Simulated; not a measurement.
# CdGa₂Se₄: a line through an energy map, part 2 of 2

How does the energy of CdGa₂Se₄ (I-4, No. 82; 7 atoms in the cell) vary with lattice constant a (and b), at lattice constant c = 11.325 Å?

DFT PBE, scalar-relativistic, plane waves, PAW. The steps go on from the part before.

### Step 8. Grid point (5.967 Å, 11.325 Å)

File input.yaml:

```yaml
crystal:
  lattice:
    - [-2.98335, 2.98335, 5.6624]
    - [2.98335, -2.98335, 5.6624]
    - [2.98335, 2.98335, -5.6624]
  atoms:
    - { symbol: Cd, position: [0.0, 0.0, 0.0] }
    - { symbol: Ga, position: [0.75, 0.25, 0.5] }
    - { symbol: Ga, position: [0.5, 0.5, 0.0] }
    - { symbol: Se, position: [0.3993751884, 0.4102996677, 0.5341111635] }
    - { symbol: Se, position: [0.5897003323, 0.1238114958, 0.9890755206] }
    - { symbol: Se, position: [0.8761885042, 0.8652640249, 0.4658888365] }
    - { symbol: Se, position: [0.1347359751, 0.6006248116, 0.0109244794] }
basis:
  ecutwfc: 420
kpoints:
  mp_grid: { grid: [4, 4, 4] }
hamiltonian:
  xc: pbe
scf:
  occupations: { method: gaussian, width: 0.05 }
output:
  forces: true
  stress: true
  eigenvalues: true
```

Run with:

```console
dft run input.yaml --threads 2 --pin off --max-ram 4096MiB --backend cpu --events-out ev --progress --plain --runs-dir out
```

The log of the run, cut to the lines that bear on the results:

```text
[...]
SCF converged after 7 iterations
Free energy (F): -37701.077913 eV
[...]
E sigma→0 (E₀):  -37701.077913 eV
Fermi energy:    5.880534 eV
[...]
--- Forces (eV/Å), atoms counted from 1 ---
  atom   1  Cd     0.00000000    -0.00000000     0.00000000
  atom   2  Ga    -0.00000000    -0.00000000     0.00000000
  atom   3  Ga     0.00000000     0.00000000     0.00000000
  atom   4  Se    -0.13775199     0.20506607    -0.16045564
  atom   5  Se     0.20506607     0.13775199     0.16045564
  atom   6  Se     0.13775199    -0.20506607    -0.16045564
  atom   7  Se    -0.20506607    -0.13775199     0.16045564
[...]
--- Stress (GPa, compression-positive) ---
       -2.735384      -0.000000      -0.000000
        0.000000      -2.735384      -0.000000
       -0.000000      -0.000000      -2.961882
  P = ⅓ Tr σ = -2.8109 GPa (-28.109 kbar)
--- Band table (eV; the first three rows and the last of 14) ---
[...]
```

Wall time 5.7 s (2 threads of Intel Xeon Platinum 8488C (Sapphire Rapids), shared host); peak memory 0.6 GiB.

On the map this point reads 17 meV/atom.

### Step 9. The run at (6.069 Å, 11.325 Å)

input.yaml, as its differences from that of step 8:

```diff
@@ -2,5 +2,5 @@
   lattice:
-    - [-2.98335, 2.98335, 5.6624]
-    - [2.98335, -2.98335, 5.6624]
-    - [2.98335, 2.98335, -5.6624]
+    - [-3.03465, 3.03465, 5.6624]
+    - [3.03465, -3.03465, 5.6624]
+    - [3.03465, 3.03465, -5.6624]
   atoms:
```

Run with:

```console
dft run input.yaml --threads 2 --pin off --max-ram 4096MiB --backend cpu --events-out ev --progress --plain --runs-dir out
```

The log of the run, cut to the lines that bear on the results:

```text
Warning: RAYON_NUM_THREADS=2 ignored (pool sized by the plan → 2); use --threads N
[...]
[... 5 set-up lines as earlier in the session ...]
[...]
Crystal: 7 atoms, lattice volume = 208.582 Å³
Basis set: ecut = 420 eV, 4075 PW (Γ), exchange–correlation on 96×96×96 points (8 copies of the dense FFT grid, shifted against one another)
Bands: 66, of which v1, the nominal top of the filled ones, is band 55 counted from 1 (54 counted from 0)
[... 1 set-up line as earlier in the session ...]
Space group: I-4 (ITA 82), of the structure as read, at distance tolerance 5.9e-5 Å
k-points: 14 of 64 (time reversal used)
[...]
SCF iter   7: F=-37700.927807 eV  HF=-37700.927807 eV  |F-HF|=1.02e-8  |Δ(HF+E_count)|=   2.19e-7  Δρ=2.87e-6  dr2=2.05e-8  ethr=9.09e-11  ⟨swp⟩=6.4  Hψ=3490  notcnv=0
[...]
SCF converged after 7 iterations
Free energy (F): -37700.927807 eV
[...]
E sigma→0 (E₀):  -37700.927807 eV
Fermi energy:    5.431397 eV
[...]
--- Forces (eV/Å), atoms counted from 1 ---
  atom   1  Cd     0.00000000    -0.00000000     0.00000000
  atom   2  Ga    -0.00000000    -0.00000000     0.00000000
  atom   3  Ga     0.00000000     0.00000000     0.00000000
  atom   4  Se    -0.22847297     0.33426633    -0.18637785
  atom   5  Se     0.33426633     0.22847297     0.18637785
  atom   6  Se     0.22847297    -0.33426633    -0.18637785
  atom   7  Se    -0.33426633    -0.22847297     0.18637785
[...]
--- Stress (GPa, compression-positive) ---
       -4.101365      -0.000000      -0.000000
        0.000000      -4.101365      -0.000000
       -0.000000      -0.000000      -3.789837
  P = ⅓ Tr σ = -3.9975 GPa (-39.975 kbar)
--- Band table (eV; the first three rows and the last of 14) ---
[...]
```

Wall time 6.4 s (2 threads of Intel Xeon Platinum 8488C (Sapphire Rapids), shared host); peak memory 0.61 GiB.

That is 38 meV/atom from the zero.

### Step 10. Grid point (6.172 Å, 11.325 Å)

input.yaml, as its differences from that of step 9:

```diff
@@ -2,5 +2,5 @@
   lattice:
-    - [-3.03465, 3.03465, 5.6624]
-    - [3.03465, -3.03465, 5.6624]
-    - [3.03465, 3.03465, -5.6624]
+    - [-3.086, 3.086, 5.6624]
+    - [3.086, -3.086, 5.6624]
+    - [3.086, 3.086, -5.6624]
   atoms:
```

Run with:

```console
dft run input.yaml --threads 2 --pin off --max-ram 4096MiB --backend cpu --events-out ev --progress --plain --runs-dir out
```

The log of the run, cut to the lines that bear on the results:

```text
Warning: RAYON_NUM_THREADS=2 ignored (pool sized by the plan → 2); use --threads N
[...]
[... 5 set-up lines as earlier in the session ...]
[...]
Crystal: 7 atoms, lattice volume = 215.701 Å³
Basis set: ecut = 420 eV, 4203 PW (Γ), exchange–correlation on 96×96×96 points (8 copies of the dense FFT grid, shifted against one another)
Bands: 66, of which v1, the nominal top of the filled ones, is band 55 counted from 1 (54 counted from 0)
[... 1 set-up line as earlier in the session ...]
Space group: I-4 (ITA 82), of the structure as read, at distance tolerance 6.0e-5 Å
k-points: 14 of 64 (time reversal used)
[...]
SCF iter   7: F=-37700.719273 eV  HF=-37700.719273 eV  |F-HF|=4.10e-9  |Δ(HF+E_count)|=   2.97e-7  Δρ=3.49e-6  dr2=2.81e-8  ethr=9.09e-11  ⟨swp⟩=6.9  Hψ=3628  notcnv=0
[...]
SCF converged after 7 iterations
Free energy (F): -37700.719273 eV
[...]
E sigma→0 (E₀):  -37700.719273 eV
Fermi energy:    5.006986 eV
[...]
--- Forces (eV/Å), atoms counted from 1 ---
  atom   1  Cd     0.00000000     0.00000000    -0.00000000
  atom   2  Ga     0.00000000    -0.00000000     0.00000000
  atom   3  Ga     0.00000000     0.00000000    -0.00000000
  atom   4  Se    -0.30662404     0.44909314    -0.20946031
  atom   5  Se     0.44909314     0.30662404     0.20946031
  atom   6  Se     0.30662404    -0.44909314    -0.20946031
  atom   7  Se    -0.44909314    -0.30662404     0.20946031
[...]
--- Stress (GPa, compression-positive) ---
       -5.247753      -0.000000      -0.000000
        0.000000      -5.247753       0.000000
       -0.000000       0.000000      -4.427844
  P = ⅓ Tr σ = -4.9745 GPa (-49.745 kbar)
--- Band table (eV; the first three rows and the last of 14) ---
[...]
```

Run time: 6.5 s. Hardware: 2 threads of Intel Xeon Platinum 8488C (Sapphire Rapids), shared host; peak memory 0.62 GiB.

Energy on the map's scale: 68 meV/atom.

### Step 11. Point (6.275 Å, 11.325 Å)

input.yaml, as its differences from that of step 10:

```diff
@@ -2,5 +2,5 @@
   lattice:
-    - [-3.086, 3.086, 5.6624]
-    - [3.086, -3.086, 5.6624]
-    - [3.086, 3.086, -5.6624]
+    - [-3.1373, 3.1373, 5.6624]
+    - [3.1373, -3.1373, 5.6624]
+    - [3.1373, 3.1373, -5.6624]
   atoms:
```

Run with:

```console
dft run input.yaml --threads 2 --pin off --max-ram 4096MiB --backend cpu --events-out ev --progress --plain --runs-dir out
```

The log of the run, cut to the lines that bear on the results:

```text
[...]
SCF converged after 7 iterations
Free energy (F): -37700.460195 eV
[...]
E sigma→0 (E₀):  -37700.460195 eV
Fermi energy:    4.621159 eV
[...]
--- Forces (eV/Å), atoms counted from 1 ---
  atom   1  Cd     0.00000000     0.00000000     0.00000000
  atom   2  Ga    -0.00000000    -0.00000000     0.00000000
  atom   3  Ga     0.00000000     0.00000000     0.00000000
  atom   4  Se    -0.37323859     0.55025810    -0.22994523
  atom   5  Se     0.55025810     0.37323859     0.22994523
  atom   6  Se     0.37323859    -0.55025810    -0.22994523
  atom   7  Se    -0.55025810    -0.37323859     0.22994523
[...]
--- Stress (GPa, compression-positive) ---
       -6.199445       0.000000      -0.000000
       -0.000000      -6.199445      -0.000000
       -0.000000      -0.000000      -4.905050
  P = ⅓ Tr σ = -5.7680 GPa (-57.680 kbar)
--- Band table (eV; the first three rows and the last of 14) ---
[...]
```

It took 6.7 s on 2 threads of Intel Xeon Platinum 8488C (Sapphire Rapids), shared host; peak memory 0.64 GiB.

Energy on the map's scale: 105 meV/atom.

### Step 12. The line in numbers

This closing draws on all 2 parts.

```
lattice constant a (and b) (Å)  step  energy (meV/atom)  slope (meV/atom per Å)  pressure (GPa)  band gap on the k-mesh (eV)  largest force on an atom (eV/Å)
                         5.454     3                 80                    −479             7.6                         1.58                             0.89
                         5.556     4                 40                    −317             4.8                         1.49                             0.61
                         5.659     5                 15                    −173             2.4                         1.40                             0.36
                         5.761     6                3.8                     −46             0.3                         1.31                             0.17
                         5.864     7                5.0                      66            −1.4                         1.22                             0.15
                         5.967     8                 17                     165            −2.8                         1.14                             0.29
                         6.069     9                 38                     251            −4.0                         1.06                             0.45
                         6.172    10                 68                     327            −5.0                         0.98                             0.58
                         6.275    11                105                     393            −5.8                         0.88                             0.70
```

Energies count from the relaxed crystal. Slopes come from the forces (and the stress, where the cell changes), not from differences of energies.

**Reading.** The lowest point of the line is at 5.761 Å, 3.8 meV/atom from the zero. The highest point computed, at 6.275 Å, lies 101 meV/atom above the lowest. This is one cut through a surface in two coordinates; the map's lowest point lies off it. The cutoff or the k-mesh is coarse on purpose, so the map is rough. A rigid map gives upper bounds: relaxing the other coordinates can only lower a point. 

These are semilocal Kohn-Sham gaps, which aren't the measured quantity. Such gaps usually fall short of the measured ones.
